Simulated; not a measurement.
Here is a calculation.

Contents of input:

```
crystal:
  lattice:
    - [3.798949, 0.0, 0.0]
    - [0.0, 1.806697, 2.139481]
    - [0.0, -1.806697, 2.139481]
  atoms:
    - { symbol: Ti, position: [0.0, 0.044836, 0.044836] }
    - { symbol: Si, position: [0.5, 0.556664, 0.556664] }
hamiltonian:
  xc: { exchange: pbe, correlation: pbe, exx: { coeff: 0.25, omega: 0.1 } }
  pseudopotentials: { kind: paw }
kpoints:
  mp_grid: { grid: [4, 5, 5] }
scf:
  occupations: { method: fermi_dirac, width: 0.05 }
output:
  forces: true
  stress: true
  eigenvalues: true
```

Q: Predict the band gap on the k mesh.

A: None (metal or under the smearing width).

Q: Estimate the pressure.

A: -1.9 GPa.

Forces on the atoms (eV/Å):
```
Ti   0.000  0.000  0.041
Si   0.000  0.000 -0.041
```

Caveat: the k mesh is coarse (spacing up to 0.46 Å⁻¹), so the values aren't converged, least of all with exact exchange; the PAW data sets come from PBE, with cores solved anew for the run's functional, which leaves a small shift of forces and pressure; the thresholds are loose for stress.

A run of the calculation behind this (2 atoms in its input) needed 30 s on 2 threads of Intel Xeon at 2.7 GHz, with a peak memory of 0.76 GiB. The host was shared, so the time is rough. The program was a development build.
